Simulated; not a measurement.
The system is YbPd.

```xyz
2
Lattice="3.4470 0.0000 0.0000 0.0000 3.4470 0.0000 0.0000 0.0000 3.4470" Properties=species:S:1:pos:R:3 pbc="T T T"
Yb    1.7235    1.7235    1.7235
Pd    0.0000    0.0000    0.0000
```

Base run:

* Program: an electronic-structure code
* Functional: PBE
* Potentials or basis: built-in PAW
* Cutoff: 420 eV (not typed: the program's choice for these potentials)
* k mesh: 7 × 7 × 7
* Occupations: fermi-dirac, width 0.05 eV
* Spin: collinear spin, ferromagnetic start
* Starting moments: [2.0, 0.0] μB
* Fixed moment: 2 μB

Its results: pressure 5.3 GPa; site moments Yb +0.88; Pd +0.50 μB.

The run is repeated on the same cell with these changes: fixed moment from 2 μB to 0.2 μB; moments at the start from [2.0, 0.0] to [0.2, 0.0]. What comes out?

Pressure 3.8 GPa; site moments Yb +0.17; Pd +0.02 μB.

Caveats: the total moment is fixed, so each spin has its own Fermi level; the thresholds are loose for stress.

Cost: of two timed runs behind this (PBE single point; inputs of 2 atoms), the shorter took 2.4 s of wall time and the longer 2.5 s, on 2 threads of Arm Neoverse V1. The hosts were shared with other jobs. The program was a development build.
